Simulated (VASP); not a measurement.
Co3O4: single point with PBE

Crystal: Co3O4.

```
Co O
1.0
     0.00000    4.04185    4.04185
     4.04185    0.00000    4.04185
     4.04185    4.04185    0.00000
Co O
6 8
Direct
  0.75000 0.75000 0.75000
  0.50000 0.50000 0.50000
  0.12500 0.12500 0.12500
  0.62500 0.12500 0.12500
  0.12500 0.12500 0.62500
  0.12500 0.62500 0.12500
  0.88820 0.88820 0.88820
  0.91460 0.36180 0.36180
  0.88820 0.88820 0.33540
  0.36180 0.91460 0.36180
  0.33540 0.88820 0.88820
  0.36180 0.36180 0.36180
  0.88820 0.33540 0.88820
  0.36180 0.36180 0.91460
```

```json
{
  "Program": "VASP 6.6.1",
  "Task": "single point",
  "Functional": "PBE",
  "Potentials or basis": "VASP PAW PBE potentials, release 64 (Co, O)",
  "Cutoff": "520 eV",
  "k mesh": "3 × 3 × 3",
  "Occupations": "fermi-dirac, width 0.1 eV",
  "Spin": "no spin polarisation"
}
```

The pressure is -1.7 GPa and the largest force is 0.790 eV/Å. The band gap on the k mesh is 0.09 eV, direct.

Forces in eV/Å, atoms in the order of the input:
```
Co   0.000  0.000  0.000
Co   0.000  0.000  0.000
Co   0.000  0.000  0.000
Co   0.000  0.000  0.000
Co   0.000  0.000  0.000
Co   0.000  0.000  0.000
O   -0.456 -0.456 -0.456
O    0.456 -0.456 -0.456
O    0.456  0.456 -0.456
O   -0.456  0.456 -0.456
O   -0.456  0.456  0.456
O    0.456  0.456  0.456
O    0.456 -0.456  0.456
O   -0.456 -0.456  0.456
```

Levels at points of the mesh, in eV from the valence-band top:
```tsv
k point	band 49	band 50	band 51	band 52	band 53	band 54
(0.00, 0.00, 0.00)	-0.57	-0.57	-0.57	0.49	0.49	0.49
```

It took 76 s on 1 thread of Intel(R) Xeon(R) Platinum 8488C (Sapphire Rapids) (shared host), peak memory 0.31 GiB.

Caveat: the k mesh is coarse (spacing up to 0.45 Å⁻¹), so the values aren't converged; an odd mesh through Γ misses points on the zone boundary, where band edges often lie. Spin polarisation is off, so any magnetic state and its effect on volume and gap are missing.
